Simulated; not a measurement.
# Electric field gradients in CaTi2O5

The cell is a computed structure from the Materials Project (it need not be an observed phase), taken as it stands.

Space group Cmcm (No. 63); a = 3.8154, b = 11.1004, c = 11.5055 Å.

| site | Wyckoff | site symmetry | x | y | z |
| --- | --- | --- | --- | --- | --- |
| Ca | 4c | m2m | 0.5000 | 0.4015 | 0.7500 |
| Ti | 8f | m.. | 0.5000 | 0.7049 | 0.5969 |
| O7 | 4c | m2m | 0.5000 | 0.2145 | 0.2500 |
| O9 | 8f | m.. | 0.5000 | 0.7411 | 0.0757 |
| O13 | 8f | m.. | 0.5000 | 0.5544 | 0.6208 |

One atom of each set is listed; the run and its k-mesh use a cell of 16 atoms with edges of 5.87, 5.87, 11.51 Å.

Method: Kohn–Sham DFT, r2SCAN, plane waves and PAW, scalar-relativistic, 500 eV cutoff, Γ-centred 6×6×2 k-points, Fermi–Dirac smearing 0.02 eV.

C_Q = eQV_zz/h, which is 24.18 MHz for Q = 1 b and V_zz = 10²¹ V/m²; η = (V_xx − V_yy)/V_zz.

⁴³Ca: I = 7/2, Q = -40.80 mb; ⁴⁹Ti: I = 7/2, Q = 247.0 mb; ¹⁷O: I = 5/2, Q = -25.58 mb. Quadrupole moments are those of Pyykkö's year-2017 table.

| site | atoms | first shell | V_zz (10²¹ V/m²) | η | C_Q (MHz) |
| --- | --- | --- | --- | --- | --- |
| Ca | 2 | 6 O at 2.26–2.55 Å | -2.90 | 0.60 | 2.86 |
| Ti | 4 | 5 O at 1.69–2.03 Å | -1.59 | 0.75 | -9.48 |
| O7 | 2 | 2 Ti at 1.98 Å, 2 Ca at 2.30 Å | 2.40 | 0.60 | -1.48 |
| O9 | 4 | 3 Ti at 2.01–2.03 Å; also 1 Ca at 2.55 Å | -2.42 | 0.84 | 1.50 |
| O13 | 4 | 1 Ti at 1.69 Å; also 1 Ca at 2.26 Å | 0.92 | 0.77 | -0.571 |

At this cell the principal stresses reach 6 GPa in size with r2SCAN, which can matter for small gradients. The largest force is 0.8 eV/Å, so the atoms aren't at the calculated equilibrium and relaxing them would move these values.

The run behind this (16 atoms in its input) took 3.2 min (wall time) on one thread of Arm Neoverse N1. The command was `dft run input.yaml --threads 1 --pin off --max-ram 2560MiB --backend cpu --events-out ev --progress --plain --runs-dir out`. The host was shared, so the time is rough. The program was a development build.
